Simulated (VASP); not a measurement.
# Si2N2O (Cmc2_1) in VASP: settings compared, part 2 of 2

VASP 6.6.1. The steps go on from the part before.

## 3. Relaxation of cell and atoms, LDA

INCAR

```
  ALGO = Normal
  EDIFF = 1E-7
  EDIFFG = -0.005
  ENCUT = 600
  GGA = CA
  IBRION = 2
  ISIF = 3
  ISMEAR = 0
  LASPH = True
  LCHARG = False
  LREAL = False
  LWAVE = False
  NELM = 100
  NSW = 90
  PREC = Accurate
  SIGMA = 0.02
```

KPOINTS

```
k-points
0
Gamma
  4 4 4
```

POSCAR

```
Si2N2O
1.0
    4.4448572500     -2.7520553700      0.0000000000
    4.4448572500      2.7520553700      0.0000000000
    0.0000000000      0.0000000000      4.8586145200
Si N O
4 4 2
Direct
    0.0266830900      0.3275866500      0.2706999400
    0.9733169100      0.6724133500      0.7706999400
    0.3275866500      0.0266830900      0.7706999400
    0.6724133500      0.9733169100      0.2706999400
    0.0956375800      0.3428833800      0.6150161600
    0.9043624200      0.6571166200      0.1150161600
    0.3428833800      0.0956375800      0.1150161600
    0.6571166200      0.9043624200      0.6150161600
    0.7912793000      0.2087207000      0.2212888100
    0.2087207000      0.7912793000      0.7212888100
```

Potentials or basis: VASP PAW LDA potentials, release 64 (Si, N, O).

Command:

```sh
cat potpaw_LDA.64/Si/POTCAR potpaw_LDA.64/N/POTCAR potpaw_LDA.64/O/POTCAR > POTCAR
mpirun -np 1 vasp_std > vasp.out
```

OUTCAR:

```text
EDIFF = 1E-7
   EDIFFG = -0.005
   ENCUT = 600
   GGA = CA
   IBRION = 2
   ISIF = 3
   ISMEAR = 0
   LASPH = True
   LREAL = False
   NELM = 100
   NSW = 90
   PREC = Accurate

 ion  position               nearest neighbor table
   1  0.027  0.328  0.271-   9 1.62   5 1.72   6 1.72   7 1.73   3 2.94   3 2.94   2 2.96   2 2.96
                             4 3.04   4 3.04
   2  0.973  0.672  0.771-  10 1.62   6 1.72   5 1.72   8 1.73   4 2.94   4 2.94   1 2.96   1 2.96
                             3 3.04   3 3.04
   3  0.328  0.027  0.771-  10 1.62   7 1.72   8 1.72   5 1.73   1 2.94   1 2.94   4 2.96   4 2.96
                             2 3.04   2 3.04
   4  0.672  0.973  0.271-   9 1.62   8 1.72   7 1.72   6 1.73   2 2.94   2 2.94   3 2.96   3 2.96
                             1 3.04   1 3.04
   5  0.096  0.343  0.615-   1 1.72   2 1.72   3 1.73
   6  0.904  0.657  0.115-   2 1.72   1 1.72   4 1.73
   7  0.343  0.096  0.115-   3 1.72   4 1.72   1 1.73
   8  0.657  0.904  0.615-   4 1.72   3 1.72   2 1.73
   9  0.791  0.209  0.221-   1 1.62   4 1.62
  10  0.209  0.791  0.721-   2 1.62   3 1.62

  LATTYP: Found a base centered orthorhombic cell.
 ALAT       =     5.5041107400
 B/A-ratio  =     1.6151045864
 C/A-ratio  =     0.8827247033

  Lattice vectors:

 A1 = (  -4.4448572500,  -2.7520553700,   0.0000000000)
 A2 = (   4.4448572500,  -2.7520553700,   0.0000000000)
 A3 = (   0.0000000000,   0.0000000000,   4.8586145200)
[... 197 lines left out ...]
  Direction    XX          YY          ZZ          XY          YZ          ZX
  --------------------------------------------------------------------------------------
  -------------------------------------------------------------------------------------
  Total       -1.3351265     -1.5076432     -1.7074834      0.0000000      0.0000000      0.0000000
  in kB      -17.9959828    -20.3213118    -23.0149295      0.0000000      0.0000000      0.0000000
  external PRESSURE =     -20.4440747 kB  Pullay stress =       0.0000000 kB
[... 113 lines left out ...]
  FREE ENERGIE OF THE ION-ELECTRON SYSTEM (eV)
  ---------------------------------------------------
  free  energy   TOTEN  =       -89.4480376982 eV

  energy  without entropy=      -89.4480376982  energy(sigma->0) =      -89.44803770

[... ionic steps 4 to 17 ...]

--------------------------------------- Ionic step       18  -------------------------------------------

 number of electron      47.9999997 magnetization

------------------------ aborting loop because EDIFF is reached ----------------------------------------
[... 83 lines left out ...]
--------------------------------------- Ionic step       20  -------------------------------------------

 number of electron      47.9999996 magnetization

 Free energy of the ion-electron system (eV)
  ---------------------------------------------------
  ext. energy  EPLUGINS =         0.00000000
  ---------------------------------------------------
  free energy    TOTEN  =       -89.44860418 eV

  energy without entropy =      -89.44860418  energy(sigma->0) =      -89.44860418

 E-fermi :   4.0861     XC(G=0): -10.2794

 val. band max:        3.9631016265   @ k =   0.0000   0.0000   0.0000
 cond. band min:       8.9518247909   @ k =   0.0000   0.0000   0.0000
 fundamental gap:      4.9887231644
 Fermi energy:         4.0861428995

 k-point     1 :       0.0000    0.0000    0.0000
  band No.  band energies     occupation
      1     -15.2666      2.00000
      2     -14.7047      2.00000
      3     -12.1296      2.00000
      4     -10.3881      2.00000
      5     -10.2058      2.00000
      6     -10.1123      2.00000
[... 719 lines left out ...]
  FREE ENERGIE OF THE ION-ELECTRON SYSTEM (eV)
  ---------------------------------------------------
  free  energy   TOTEN  =       -89.4486041828 eV

  energy  without entropy=      -89.4486041828  energy(sigma->0) =      -89.44860418

 reached required accuracy - stopping structural energy minimisation
```

OSZICAR:

```text
N       E                     dE             d eps       ncg     rms          rms(c)
DAV:   1     0.285733292120E+03    0.28573E+03   -0.26573E+04  1260   0.165E+03
DAV:   2    -0.808522563667E+02   -0.36659E+03   -0.35177E+03  1698   0.319E+02
DAV:   3    -0.101757735919E+03   -0.20905E+02   -0.20819E+02  1512   0.863E+01
DAV:   4    -0.102102321880E+03   -0.34459E+00   -0.34377E+00  1560   0.117E+01
[... 153 lines left out ...]
DAV:   2    -0.894486068574E+02   -0.26850E-05   -0.12404E-04  1500   0.698E-02    0.104E-02
DAV:   3    -0.894486047800E+02    0.20774E-05   -0.11557E-05  1488   0.234E-02    0.493E-03
DAV:   4    -0.894486043409E+02    0.43912E-06   -0.20876E-06  1514   0.108E-02    0.260E-03
DAV:   5    -0.894486041853E+02    0.15556E-06   -0.69495E-07  1476   0.578E-03    0.831E-04
DAV:   6    -0.894486041828E+02    0.24838E-08   -0.11263E-07   780   0.237E-03
  20 F= -.89448604E+02 E0= -.89448604E+02  d E =-.995280E-05
```

Run time: 7 min. Hardware: 1 thread of Intel Xeon 6975P-C (Granite Rapids), shared host; peak memory 0.25 GiB.

Results:

```
Free energy                            : -89.4486 eV
Relaxed volume                         : 11.76 Å³/atom
Relaxed cell                           : a = 5.214 Å, b = 5.214 Å, c = 4.835 Å, α = 90.00°, β = 90.00°, γ = 63.50°
Space group after relaxing (to 0.05 Å) : Cmc2_1 (No. 36)
Energy gained by relaxing              : 0.8 meV/atom
Ionic steps                            : 20
Pressure after relaxing                : 0.0 GPa
Largest force after relaxing           : 0.005 eV/Å
Band gap on the k mesh                 : 4.99 eV, direct
```

Forces on the atoms (eV/Å):
```
Si  -0.003  0.004  0.001
Si   0.003 -0.004  0.001
Si  -0.003 -0.004  0.001
Si   0.003  0.004  0.001
N   -0.002 -0.003 -0.001
N    0.002  0.003 -0.001
N   -0.002  0.003 -0.001
N    0.002 -0.003 -0.001
O    0.000  0.004  0.001
O    0.000 -0.004  0.001
```

The path:
| step | energy change (eV) | largest force (eV/Å) | pressure (GPa) | volume (Å³) |
| --- | --- | --- | --- | --- |
| 1 | 0.0000 | 0.0556 | -2.04 | 118.87 |
| 2 | 0.0065 | 0.1389 | 2.93 | 116.28 |
| 3 | -0.0073 | 0.0399 | 0.00 | 117.77 |
| 4 | -0.0073 | 0.0410 | 0.04 | 117.75 |
| 5 | -0.0073 | 0.0647 | 0.04 | 117.72 |
| 6 | -0.0074 | 0.0290 | 0.04 | 117.73 |
| 7 | -0.0076 | 0.0200 | -0.03 | 117.75 |
| 8 | -0.0076 | 0.0264 | -0.07 | 117.77 |
| 9 | -0.0077 | 0.0130 | -0.03 | 117.74 |
| 10 | -0.0077 | 0.0131 | -0.03 | 117.74 |
| 11 | -0.0077 | 0.0122 | 0.01 | 117.70 |
| 12 | -0.0077 | 0.0151 | 0.05 | 117.67 |
| 13 | -0.0077 | 0.0094 | 0.03 | 117.68 |
| 14 | -0.0078 | 0.0103 | 0.01 | 117.68 |
| 15 | -0.0078 | 0.0126 | 0.00 | 117.68 |
| 16 | -0.0078 | 0.0093 | -0.02 | 117.68 |
| 17 | -0.0078 | 0.0118 | -0.05 | 117.69 |
| 18 | -0.0078 | 0.0081 | -0.04 | 117.67 |
| 19 | -0.0078 | 0.0095 | 0.00 | 117.64 |
| 20 | -0.0078 | 0.0048 | 0.01 | 117.62 |

Final structure:
```yaml
crystal:
  lattice:
    - [4.43342, -2.74353, 0.00000]
    - [4.43342, 2.74353, 0.00000]
    - [0.00000, 0.00000, 4.83524]
  atoms:
    - { symbol: Si, position: [0.02643, 0.32749, 0.27096] }
    - { symbol: Si, position: [0.97357, 0.67251, 0.77096] }
    - { symbol: Si, position: [0.32749, 0.02643, 0.77096] }
    - { symbol: Si, position: [0.67251, 0.97357, 0.27096] }
    - { symbol: N, position: [0.09507, 0.34271, 0.61582] }
    - { symbol: N, position: [0.90493, 0.65729, 0.11582] }
    - { symbol: N, position: [0.34271, 0.09507, 0.11582] }
    - { symbol: N, position: [0.65729, 0.90493, 0.61582] }
    - { symbol: O, position: [0.79088, 0.20912, 0.21917] }
    - { symbol: O, position: [0.20912, 0.79088, 0.71917] }
```

Expect the measured gap to be larger: semilocal functionals such as LDA lack the derivative discontinuity.
